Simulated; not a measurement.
NbRh:

```
Rh Nb
1.0
     2.84200    0.00000    0.00000
     0.00000    2.84200    0.00000
     0.00000    0.00000    3.80900
Rh Nb
1 1
Direct
  0.50000 0.50000 0.50000
  0.00000 0.00000 0.00000
```

```yaml
Program: an electronic-structure code
Task: relaxation of cell and atoms
Functional: PBE
Potentials_or_basis: built-in PAW
Cutoff: "420 eV (not typed: the program's choice for these potentials)"
k_mesh: 9 × 9 × 7
Occupations: fermi-dirac, width 0.05 eV
Spin: no spin polarisation
```

At the start: volume 15.38 Å³/atom.

Task: How do energy, volume and symmetry change on relaxing?

Result: It ends after 5 steps and the volume is 15.85 Å³/atom (+3.0 %); space group P4/mmm (No. 123, to 0.05 Å).

The path:
```
step  energy change (eV)  largest force (eV/Å)  volume (Å³)
   1              0.0000                0.0000        30.77
   2             -0.0231                0.0000        31.77
   3             -0.0234                0.0000        31.72
   4             -0.0234                0.0000        31.70
   5             -0.0238                0.0000        31.70
```

Final structure:
```yaml
crystal:
  lattice:
    - [2.85696, 0.00000, 0.00000]
    - [0.00000, 2.85696, 0.00000]
    - [0.00000, 0.00000, 3.88348]
  atoms:
    - { symbol: Rh, position: [0.50000, 0.50000, 0.50000] }
    - { symbol: Nb, position: [0.00000, 0.00000, 0.00000] }
```

Caveat: the plane-wave basis is chosen anew once the cell has moved, so the energies of steps on either side of that aren't comparable.

Cost: a run of the PBE cell relaxation behind this (2 atoms in its input) took 6.1 s on 2 threads of Arm Neoverse V2, with a peak memory of 0.32 GiB. Launch command: `dft run input.yaml --threads 2 --pin off --max-ram 5632MiB --backend cpu --events-out ev --progress --plain --runs-dir out`. The host was shared, so the time is rough. The program was a development build.
